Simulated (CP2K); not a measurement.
# MnRh (Pm-3m) in CP2K: equation of state, part 2 of 2

CP2K 2026.2.

## (6) Single point, PBEsol, collinear spin, ferromagnetic start, 14.67 Å³/atom (volume scaled by 1.04)

File mnrh_eos.inp:

```
&GLOBAL
  PROJECT mnrh_eos
  RUN_TYPE ENERGY_FORCE
  PRINT_LEVEL LOW
&END GLOBAL
&FORCE_EVAL
  METHOD QS
  STRESS_TENSOR ANALYTICAL
  &DFT
    BASIS_SET_FILE_NAME BASIS_MOLOPT_UZH
    BASIS_SET_FILE_NAME BASIS_MOLOPT_UCL
    POTENTIAL_FILE_NAME POTENTIAL_UZH
    UKS T
    MULTIPLICITY 7
    WFN_RESTART_FILE_NAME previous-RESTART.kp
    &MGRID
      CUTOFF 500
      REL_CUTOFF 60
      NGRIDS 5
    &END MGRID
    &QS
      METHOD GPW
      EPS_DEFAULT 1.0E-10
    &END QS
    &KPOINTS
      SCHEME MONKHORST-PACK 9 9 9
      GAMMA_CENTERED T
      SYMMETRY T
      SYMMETRY_BACKEND SPGLIB
    &END KPOINTS
    &SCF
      SCF_GUESS RESTART
      EPS_SCF 1.0E-6
      MAX_SCF 150
      ADDED_MOS 16 22
      CHOLESKY OFF
      EPS_EIGVAL 1.0E-7
      &DIAGONALIZATION ON
        ALGORITHM STANDARD
      &END DIAGONALIZATION
      &MIXING ON
        METHOD PULAY_MIXING
        ALPHA 0.4
        BETA 1.5
        NBUFFER 6
      &END MIXING
      &SMEAR ON
        METHOD FERMI_DIRAC
        ELECTRONIC_TEMPERATURE 580.23
      &END SMEAR
    &END SCF
    &XC
      &XC_FUNCTIONAL
        &PBE
          PARAMETRIZATION PBESOL
        &END PBE
      &END XC_FUNCTIONAL
    &END XC
    &PRINT
      &KPOINTS ON
      &END KPOINTS
      &MULLIKEN ON
      &END MULLIKEN
      &MO ON
        ENERGIES T
        OCCUPATION_NUMBERS T
        &EACH
          QS_SCF 0
        &END EACH
        ADD_LAST NUMERIC
      &END MO
    &END PRINT
  &END DFT
  &SUBSYS
    &CELL
      A 3.0840572252 0.0000000000 0.0000000000
      B 0.0000000000 3.0840572252 0.0000000000
      C 0.0000000000 0.0000000000 3.0840572252
      PERIODIC XYZ
    &END CELL
    &COORD
      SCALED
      Rh  0.5000000000 0.5000000000 0.5000000000
      Mn  0.0000000000 0.0000000000 0.0000000000
    &END COORD
    &KIND Rh
      BASIS_SET TZVP-MOLOPT-PBE-GTH-q17
      POTENTIAL GTH-PBE-q17
      MAGNETIZATION 0.6
    &END KIND
    &KIND Mn
      BASIS_SET TZVP-MOLOPT-SR-GTH-q15
      POTENTIAL GTH-PBE-q15
      POTENTIAL_FILE_NAME GTH_POTENTIALS
      MAGNETIZATION 4.0
    &END KIND
    &PRINT
      &ATOMIC_COORDINATES ON
      &END ATOMIC_COORDINATES
      &CELL ON
      &END CELL
      &SYMMETRY ON
      &END SYMMETRY
    &END PRINT
  &END SUBSYS
  &PRINT
    &FORCES ON
    &END FORCES
    &STRESS_TENSOR ON
    &END STRESS_TENSOR
  &END PRINT
&END FORCE_EVAL
```

Potentials or basis: POTENTIAL_UZH Rh GTH-PBE-q17; GTH_POTENTIALS Mn GTH-PBE-q15; TZVP-MOLOPT-PBE-GTH, TZVP-MOLOPT-SR-GTH basis.

Started as:

```
> OMP_NUM_THREADS=1 cp2k.psmp -i mnrh_eos.inp -o mnrh_eos.out
```

The run converged. Its results:

```yaml
Free_energy: -5807.2765 eV
Pressure: -14.5 GPa
Net_moment: 4.10 μB per cell
Absolute_moment: 4.17 μB per cell
Site_moments: Rh +0.18; Mn +3.91 μB
Mulliken_charges: Rh -0.22; Mn +0.22 e
```

Caveat: Mulliken charges move with the basis; the potentials were made for another functional, which shifts forces and pressure; the basis of atomic orbitals isn't converged, which shifts pressures, moduli and gaps.

## (7) Single point, PBEsol, collinear spin, ferromagnetic start, 13.26 Å³/atom (volume scaled by 0.94)

Edit mnrh_eos.inp of step 6 so:

```diff
@@ -75,5 +75,5 @@
     &CELL
-      A 3.0840572252 0.0000000000 0.0000000000
-      B 0.0000000000 3.0840572252 0.0000000000
-      C 0.0000000000 0.0000000000 3.0840572252
+      A 2.9818601149 0.0000000000 0.0000000000
+      B 0.0000000000 2.9818601149 0.0000000000
+      C 0.0000000000 0.0000000000 2.9818601149
       PERIODIC XYZ
```

Started as:

```
> OMP_NUM_THREADS=1 cp2k.psmp -i mnrh_eos.inp -o mnrh_eos.out
```

It converged, with:

- Free energy: -5807.3916 eV
- Pressure: 3.2 GPa
- Net moment: 4.04 μB per cell
- Absolute moment: 4.09 μB per cell
- Site moments: Rh +0.29; Mn +3.75 μB
- Mulliken charges: Rh -0.25; Mn +0.25 e

Caveat: Mulliken charges move with the basis; the potentials were made for another functional, which shifts forces and pressure; the basis of atomic orbitals isn't converged, which shifts pressures, moduli and gaps.

## (8) Single point, PBEsol, collinear spin, ferromagnetic start, 14.95 Å³/atom (volume scaled by 1.06)

Edit mnrh_eos.inp of step 7 so:

```diff
@@ -75,5 +75,5 @@
     &CELL
-      A 2.9818601149 0.0000000000 0.0000000000
-      B 0.0000000000 2.9818601149 0.0000000000
-      C 0.0000000000 0.0000000000 2.9818601149
+      A 3.1037014315 0.0000000000 0.0000000000
+      B 0.0000000000 3.1037014315 0.0000000000
+      C 0.0000000000 0.0000000000 3.1037014315
       PERIODIC XYZ
```

Potentials or basis: POTENTIAL_UZH Rh GTH-PBE-q17; GTH_POTENTIALS Mn GTH-PBE-q15; TZVP-MOLOPT-PBE-GTH, TZVP-MOLOPT-SR-GTH basis.

Started as:

```
> OMP_NUM_THREADS=1 cp2k.psmp -i mnrh_eos.inp -o mnrh_eos.out
```

mnrh_eos.out:

```text

 CP2K| version string:                                       CP2K version 2026.2
 CP2K| Input file name                                              mnrh_eos.inp

 GLOBAL| Force Environment number                                              1
 GLOBAL| Basis set file name                                    BASIS_MOLOPT_UZH
 GLOBAL| Potential file name                                       POTENTIAL_UZH
 GLOBAL| MM Potential file name                                     MM_POTENTIAL
 GLOBAL| Coordinate file name                                      __STD_INPUT__
 GLOBAL| Method name                                                        CP2K
 GLOBAL| Project name                                                   mnrh_eos
 GLOBAL| Run type                                                   ENERGY_FORCE
 GLOBAL| FFT library                                                       FFTW3
[... 8 lines left out ...]
 GLOBAL| CPU model name                                                  UNKNOWN

 CELL| Volume [angstrom^3]:                                            29.897840
 CELL| Vector a [angstrom]:       3.104     0.000     0.000   |a| =     3.103701
 CELL| Vector b [angstrom]:       0.000     3.104     0.000   |b| =     3.103701
 CELL| Vector c [angstrom]:       0.000     0.000     3.104   |c| =     3.103701
 CELL| Angle (b,c), alpha [degree]:                                    90.000000
 CELL| Angle (a,c), beta  [degree]:                                    90.000000
 CELL| Angle (a,b), gamma [degree]:                                    90.000000
 CELL| Numerically orthorhombic:                                             YES
 CELL| Periodicity                                                           XYZ

 CELL_REF| Volume [angstrom^3]:                                        29.897840
 CELL_REF| Vector a [angstrom     3.104     0.000     0.000   |a| =     3.103701
 CELL_REF| Vector b [angstrom     0.000     3.104     0.000   |b| =     3.103701
[... 741 lines left out ...]
 MO| Sum:                                                              13.999920
 MO| E(Fermi):            0.477318 a.u.         12.988487 eV

 [... the levels of further k-points ...]

  Integrated spin density:                                          4.0999769436
  Integrated absolute spin density:                                 4.1803431376

 !-----------------------------------------------------------------------------!
                     Mulliken Population Analysis

 #  Atom  Element  Kind  Atomic population (alpha,beta) Net charge  Spin moment
       1     Rh       1         8.688852     8.533012    -0.221864     0.155840
       2     Mn       2         9.361137     5.416999     0.221864     3.944137
 # Total charge and spin       18.049988    13.950012    -0.000000     4.099977

 !-----------------------------------------------------------------------------!

 ENERGY| Total FORCE_EVAL ( QS ) energy [hartree]           -213.411458143514835

 FORCES| Atomic forces [hartree/bohr]
 FORCES|   Atom     x               y               z               |f|
 FORCES|      1 -8.11079137E-12 -8.16215251E-12 -8.22624161E-12   1.41448479E-11
 FORCES|      2  2.60675919E-09  2.60679104E-09  2.60682758E-09   4.51509724E-09
 FORCES| Sum     2.59864840E-09  2.59862889E-09  2.59860134E-09
 FORCES| Total atomic force                                       4.50095263E-09

 STRESS| Analytical stress tensor [bar]
 STRESS|                        x                   y                   z
 STRESS|      x       -1.68926930234E+05   1.45885952527E-03   1.45767072307E-03
 STRESS|      y        1.45885952527E-03  -1.68926930580E+05   1.45859964596E-03
 STRESS|      z        1.45767072307E-03   1.45859964596E-03  -1.68926925411E+05
 STRESS| 1/3 Trace                                            -1.68926928742E+05
 STRESS| Determinant                                          -4.82055074205E+15

 STRESS| Eigenvectors and eigenvalues of the analytical stress tensor [bar]
 STRESS|                        1                   2                   3
 STRESS| Eigenvalues  -1.68926931879E+05  -1.68926929884E+05  -1.68926924462E+05
 STRESS|      x          -0.651274645405      0.696005020765      0.302354671408
 STRESS|      y           0.758454149551      0.584300371545      0.288687337516
 STRESS|      z          -0.024261889501     -0.417336898539      0.908427913395
```

What came out:

```
Free energy      : -5807.2211 eV
Pressure         : -16.9 GPa
Net moment       : 4.10 μB per cell
Absolute moment  : 4.18 μB per cell
Site moments     : Rh +0.16; Mn +3.94 μB
Mulliken charges : Rh -0.22; Mn +0.22 e
```

Caveat: Mulliken charges move with the basis; the potentials were made for another functional, which shifts forces and pressure; the basis of atomic orbitals isn't converged, which shifts pressures, moduli and gaps.

## (9) Equation of state, PBEsol, collinear spin, ferromagnetic start

Potentials or basis: POTENTIAL_UZH Rh GTH-PBE-q17; GTH_POTENTIALS Mn GTH-PBE-q15; TZVP-MOLOPT-PBE-GTH, TZVP-MOLOPT-SR-GTH basis.

This step only gathers the single runs of the series.

Results:

```
Equilibrium volume                      : 13.46 Å³/atom
Bulk modulus                            : 208 GPa
Pressure derivative of the bulk modulus : 4.9
```

Energy against volume, from the lowest point:
| volume (Å³/atom) | energy (meV/atom) |
| --- | --- |
| 13.257 | 1.69 |
| 13.539 | 0.00 |
| 13.821 | 5.68 |
| 14.103 | 17.94 |
| 14.385 | 36.04 |
| 14.667 | 59.25 |
| 14.949 | 86.95 |

Caveat: the potentials were made for another functional, which shifts forces and pressure; the basis of atomic orbitals isn't converged, which shifts pressures, moduli and gaps.
